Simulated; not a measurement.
# What moves the pressure of Si?

```yaml
crystal:
  lattice:
    - [0.00000, 2.72185, 2.72185]
    - [2.72185, 0.00000, 2.72185]
    - [2.72185, 2.72185, 0.00000]
  atoms:
    - { symbol: Si, position: [0.75000, 0.75000, 0.75000] }
    - { symbol: Si, position: [0.50000, 0.50000, 0.50000] }
```

Atoms are numbered in the order listed.

The cell is the one relaxed in the Materials Project (mp-149), not relaxed further here; entries there can be hypothetical.

Level of theory: DFT, r2SCAN, all-electron LAPW, scalar-relativistic.

Settings: a Γ-centred 10×10×10 k mesh, Fermi–Dirac smearing of 0.02 eV, basis error target 0.5 meV/atom, no spin polarisation.

In this reference run the pressure is 0.0 GPa (positive in compression). Each change below is made alone, on the same k mesh, with fractional coordinates held unless an atom is moved; x, y and z are the Cartesian axes.

Problem. One change shifts the pressure by -2.2 GPa. Which?
A. volume scaled by 1.02
B. functional lda
C. volume scaled by 0.98
D. no relativity
E. functional pbe
F. functional pbesol

Solution. B. The others give: volume scaled by 1.02, -1.8 GPa; volume scaled by 0.98, +2.0 GPa; functional pbe, +1.3 GPa; functional pbesol, -0.6 GPa; no relativity, +0.1 GPa.

Cost: 7 timed runs behind this (inputs of 2 atoms) needed 5.8 to 8.1 s of wall time each (median 6.2 s), on one thread (processor not recorded). The program was a development build.
